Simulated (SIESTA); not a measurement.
**SnPt under changes of volume**

One of the cells (19.814 Å³/atom); the others are scaled copies at fixed shape and fractional positions:

```
CELL_PARAMETERS angstrom
4.10140 0.00000 0.00000
-2.05070 3.55192 0.00000
0.00000 0.00000 5.44050
ATOMIC_POSITIONS crystal
Pt 0.00000 0.00000 0.50000
Pt 0.00000 0.00000 0.00000
Sn 0.66667 0.33333 0.75000
Sn 0.33333 0.66667 0.25000
```

* Program: SIESTA 5.4.2
* Functional: PBEsol
* Potentials or basis: PseudoDojo 0.4 standard (PBEsol files)
* Basis: DZP (energy shift 0.003 Ry; two zetas on semicore shells)
* Grid cutoff: 800 Ry
* Energy shift: 0.003 Ry
* k mesh: 8 × 8 × 5
* Occupations: fermi-dirac, width 0.05 eV
* Spin: no spin polarisation

```tsv
volume (Å³/atom)	energy over the lowest point (meV/atom)	pressure (GPa)
18.625	76.76	16.1
19.022	42.70	11.5
19.418	19.45	7.4
19.814	5.61	3.9
20.210	0.00	0.8
20.607	?	?
21.003	10.07	-4.4
```

Problem. What does the run at 20.607 Å³/atom give?

Solution. Energy over the lowest point 1.80 meV/atom; pressure -2.1 GPa.

Worked out: A Birch-Murnaghan fit of order 3 (a polynomial in V^(-2/3)) to the other rows has its minimum at 20.31 Å³/atom with B0 = V·E''(V) = 147 GPa and B' = 5.4 at fixed shape and positions, which overstates the stiffness. It gives 1.81 meV/atom at 20.607 Å³/atom, against the run's 1.80, and -dE/dV = -2.1 GPa, against -2.1.

Energies are extrapolated to zero smearing.

Caveats: short orbitals over semicore shells can move pressures by several GPa; the basis of atomic orbitals isn't converged, which shifts pressures, moduli and gaps.

Timing: 7 timed runs behind this (PBEsol single point; inputs of 4 atoms) took 2.6 to 2.9 min of wall time each (median 2.6 min), on one thread of Intel Xeon Platinum 8488C (Sapphire Rapids). Launch command of the longest: `siesta SnPt.fdf > SnPt.out 2>&1`. The hosts were shared with other jobs, which can slow a run.
